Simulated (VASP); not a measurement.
# SnS (Fm-3m) in VASP: a series of runs

One crystal, SnS, is run at these levels: PBE; tasks: single point.

Everything below comes from runs of VASP 6.6.1. Logs are shortened: lines on timing, memory, paths and dates and some standing lists are left out, and cuts for length are marked.

### Step 1. The crystal as given

It takes space group Fm-3m (No. 225, cubic). The conventional cell has a = 5.800 Å, b = 5.800 Å, c = 5.800 Å, α = 90.00°, β = 90.00°, γ = 90.00°. Around Sn (site symmetry m-3m) lie 6 S at 2.90 Å. S (site symmetry m-3m) is surrounded by 6 Sn at 2.90 Å.

Measurements of this composition are mostly on another form, of space group No. 62.

### Step 2. Single point, PBE

INCAR reads:

```
PREC = Accurate
ENCUT = 520
EDIFF = 1E-6
ISMEAR = -1
SIGMA = 0.05
LREAL = False
LASPH = True
NELM = 100
ALGO = Fast
ISIF = 2
LWAVE = False
LCHARG = False
GGA = PE
NBANDS = 17
```

KPOINTS reads:

```
regular mesh
0
Gamma
  8 8 8
```

POSCAR reads:

```
SnS
1.0
    0.0000000000      2.9000000000      2.9000000000
    2.9000000000      0.0000000000      2.9000000000
    2.9000000000      2.9000000000      0.0000000000
Sn S
1 1
Direct
    0.5000000000      0.5000000000      0.5000000000
    0.0000000000      0.0000000000      0.0000000000
```

Potentials or basis: VASP PAW PBE potentials, release 64 (Sn_d, S).

Started as:

```console
$ cat potpaw_PBE.64/Sn_d/POTCAR potpaw_PBE.64/S/POTCAR > POTCAR
$ mpirun -np 1 vasp_std > vasp.out
```

OUTCAR:

```text
PREC = Accurate
   ENCUT = 520
   EDIFF = 1E-6
   ISMEAR = -1
   LREAL = False
   LASPH = True
   NELM = 100
   ISIF = 2
   GGA = PE

 ion  position               nearest neighbor table
   1  0.500  0.500  0.500-   2 2.90   2 2.90   2 2.90   2 2.90   2 2.90   2 2.90
   2  0.000  0.000  0.000-   1 2.90   1 2.90   1 2.90   1 2.90   1 2.90   1 2.90

  LATTYP: Found a face centered cubic cell.
 ALAT       =     5.8000000000

  Lattice vectors:

 A1 = (   0.0000000000,   2.9000000000,   2.9000000000)
 A2 = (   2.9000000000,   0.0000000000,   2.9000000000)
 A3 = (   2.9000000000,   2.9000000000,   0.0000000000)

Analysis of symmetry for initial positions (statically):
=====================================================================
 Subroutine PRICEL returns:
 Original cell was already a primitive cell.

 Routine SETGRP: Setting up the symmetry group for a
 face centered cubic supercell.

 Subroutine GETGRP returns: Found 48 space group operations
 (whereof 48 operations were pure point group operations)
 out of a pool of 48 trial point group operations.

The static configuration has the point symmetry O_h .

Analysis of symmetry for dynamics (positions and initial velocities):
=====================================================================
 Subroutine PRICEL returns:
 Original cell was already a primitive cell.

 Routine SETGRP: Setting up the symmetry group for a
 face centered cubic supercell.

 Subroutine GETGRP returns: Found 48 space group operations
 (whereof 48 operations were pure point group operations)
 out of a pool of 48 trial point group operations.

The dynamic configuration has the point symmetry O_h .

 Subroutine INISYM returns: Found 48 space group operations
 (whereof 48 operations are pure point group operations),
 and found     1 'primitive' translations

----------------------------------------------------------------------------------------

                                     Primitive cell

  volume of cell :      48.7780

  direct lattice vectors                    reciprocal lattice vectors
     0.000000000  2.900000000  2.900000000    -0.172413793  0.172413793  0.172413793
     2.900000000  0.000000000  2.900000000     0.172413793 -0.172413793  0.172413793
     2.900000000  2.900000000  0.000000000     0.172413793  0.172413793 -0.172413793

  length of vectors
     4.101219331  4.101219331  4.101219331     0.298629450  0.298629450  0.298629450

[... 75 lines left out ...]
   LNONCOLLINEAR =      F non collinear calculations
   LSORBIT =      F    spin-orbit coupling
   LASPH  =      T    aspherical Exc in radial PAW
   ENCUT  =  520.0 eV  38.22 Ry    6.18 a.u.   7.63  7.63  7.63*2*pi/ulx,y,z
   NELM   =    100;   NELMIN=  2; NELMDL= -5     # of ELM steps
   EDIFF  = 0.1E-05   stopping-criterion for ELM
   LREAL  =      F    real-space projection
   EDIFFG = 0.1E-04   stopping-criterion for IOM
   NSW    =      0    number of steps for IOM
   IBRION =     -1    ionic relax: 0-MD 1-quasi-New 2-CG
   NFREE  =      0    steps in history (QN), initial steepest desc. (CG)
   ISIF   =      2    stress and relaxation
   ISYM   =      2    0-nonsym 1-usesym 2-fastsym
   POTIM  = 0.5000    time-step for ionic-motion
   TEBEG  =    0.0;   TEEND  =   0.0 temperature during run
   PSTRESS=    0.0 pullay stress
   NELECT =      20.0000    total number of electrons
   NUPDOWN=      -1.0000    fix difference up-down
   EMIN   =  10.00;   EMAX   =-10.00  energy-range for DOS
   EFERMI =   0.00;   METHOD = LEGACY
   ISMEAR =    -1;   SIGMA  =   0.05  broadening in eV -4-tet -1-fermi 0-gaus
   EFERMI_NEDOS =   21; number of points for ismear=-14 and -15
   IALGO  =     68    algorithm
   IMIX   =      4    mixing-type and parameters
     AMIX     =   0.40;   BMIX     =  1.00
     AMIX_MAG =   1.60;   BMIX_MAG =  1.00
  volume/ion in A,a.u.               =      24.39       164.59
  Fermi-wavevector in a.u.,A,eV,Ry     =   1.216214  2.298312 20.125434  1.479178
  Thomas-Fermi vector in A             =   2.351576
   LORBIT       =      0    0 simple, 1 ext, 2 COOP (PROOUT), +10 PAW based schemes
   GGA     = PE    functional components
   LHFCALC =     F    Hartree Fock is set to
   AEXX    =    0.0000 exact exchange contribution
   IVDW    =     0    specifies the selected vdW correction
   LEPSILON=     F    determine dielectric tensor
   LRPA    =     F    only Hartree local field effects (RPA)
 non-spin polarized calculation
 RMM-DIIS sequential band-by-band and
  energy-cutoff  :      520.00
  volume of cell :       48.78
 maximum number of plane-waves:      1363
 NGX is ok and might be reduce to    32
   NGX = 15   NGY = 15   NGZ = 15

 number of electron      19.9999995 magnetization

 Free energy of the ion-electron system (eV)
  ---------------------------------------------------
  ext. energy  EPLUGINS =         0.00000000
  ---------------------------------------------------
  free energy    TOTEN  =        -8.77834840 eV

  energy without entropy =       -8.77829689  energy(sigma->0) =       -8.77832265

 E-fermi :   6.8970     XC(G=0):  -9.8212

 val. band max:        6.6248757698   @ k =   0.5000   0.0000   0.0000
 cond. band min:       7.2551190505   @ k =   0.5000   0.0000   0.0000
 fundamental gap:      0.6302432807
 Fermi energy:         6.8969525958

 k-point     1 :       0.0000    0.0000    0.0000
  band No.  band energies     occupation
      1     -15.0327      2.00000
      2     -15.0327      2.00000
      3     -15.0327      2.00000
      4     -15.0241      2.00000
      5     -15.0241      2.00000
      6      -7.4055      2.00000
[... 457 lines left out ...]
      4     -15.0185      2.00000
      5     -15.0107      2.00000
      6      -6.1182      2.00000
[... 9 lines left out ...]
     16      17.4899      0.00000
     17      17.7423      0.00000

 [... further k-points ...]
[... 5 lines left out ...]
  --------------------------------------------------------------------------------------
  -------------------------------------------------------------------------------------
  Total        0.3829779      0.3829779      0.3829779      0.0000000     -0.0000000     -0.0000000
  in kB       12.5794101     12.5794101     12.5794101      0.0000000     -0.0000000     -0.0000000
  external PRESSURE =      12.5794101 kB  Pullay stress =       0.0000000 kB

 VOLUME and BASIS-vectors are now :
 -----------------------------------------------------------------------------
  energy-cutoff  :      520.00
  volume of cell :       48.78
      direct lattice vectors                 reciprocal lattice vectors
     0.000000000  2.900000000  2.900000000    -0.172413793  0.172413793  0.172413793
     2.900000000  0.000000000  2.900000000     0.172413793 -0.172413793  0.172413793
     2.900000000  2.900000000  0.000000000     0.172413793  0.172413793 -0.172413793

 POSITION                                       TOTAL-FORCE (eV/Angst)
 -----------------------------------------------------------------------------------
      2.90000      2.90000      2.90000         0.000000     -0.000000     -0.000000
      0.00000      0.00000      0.00000        -0.000000      0.000000      0.000000
 -----------------------------------------------------------------------------------
    total drift:                                0.000000     -0.000000      0.000000

  FREE ENERGIE OF THE ION-ELECTRON SYSTEM (eV)
  ---------------------------------------------------
  free  energy   TOTEN  =        -8.7783484021 eV

  energy  without entropy=       -8.7782968946  energy(sigma->0) =       -8.77832265
```

stdout:

```text
POSCAR found type information on POSCAR SnS
 POSCAR found :  2 types and       2 ions
 scaLAPACK will be used
 LDA part: xc-table for (Slater+PW92), standard interpolation
 POSCAR, INCAR and KPOINTS ok, starting setup
 FFT: planning ... GRIDC
 FFT: planning ... GRID_SOFT
 FFT: planning ... GRID
 WAVECAR not read
 entering main loop
```

Run time: 16 s. Hardware: 1 thread of Intel Xeon Platinum 8488C (Sapphire Rapids), shared host; peak memory 0.18 GiB.

Results:

| Item | Value |
| --- | --- |
| Free energy | -8.7783 eV |
| Pressure | 1.3 GPa |
| Band gap on the k mesh | 0.63 eV, direct |

Caveat: spin-orbit coupling is left out, which moves the levels of the heavy elements.

### Step 3. Single point, PBE

INCAR reads:

```
ALGO = Fast
EDIFF = 1E-7
ENCUT = 520
GGA = PE
ISIF = 2
ISMEAR = -1
LASPH = True
LCHARG = True
LELF = True
LREAL = False
LVHAR = True
LWAVE = False
NBANDS = 17
NELM = 100
PREC = Accurate
SIGMA = 0.05
```

KPOINTS reads:

```
k-points
0
Gamma
  8 8 8
```

POSCAR is that of step 2.

Potentials or basis: VASP PAW PBE potentials, release 64 (Sn_d, S).

Started as:

```console
$ cat potpaw_PBE.64/Sn_d/POTCAR potpaw_PBE.64/S/POTCAR > POTCAR
$ mpirun -np 1 vasp_std > vasp.out
```

Wall time 25 s (1 thread of Intel Xeon Platinum 8488C (Sapphire Rapids), shared host); peak memory 0.18 GiB.

It converged, with:

```
Free energy            : -8.7783 eV
Pressure               : 1.3 GPa
Band gap on the k mesh : 0.63 eV, direct
```

Levels at points of the mesh, in eV from the valence-band top:
```tsv
k point	band 7	band 8	band 9	band 10	band 11	band 12	band 13	band 14
(0.00, 0.00, 0.00)	-4.83	-2.61	-2.61	-2.61	4.81	4.81	4.81	5.95
(0.50, 0.00, 0.00)	-8.28	-2.40	-2.40	0.00	0.63	1.44	1.44	8.31
(0.50, 0.50, 0.00)	-5.87	-5.86	-4.00	-4.00	3.01	5.44	5.44	5.52
```

Caveat: spin-orbit coupling is left out, which moves the levels of the heavy elements. A k mesh can miss the band edges.
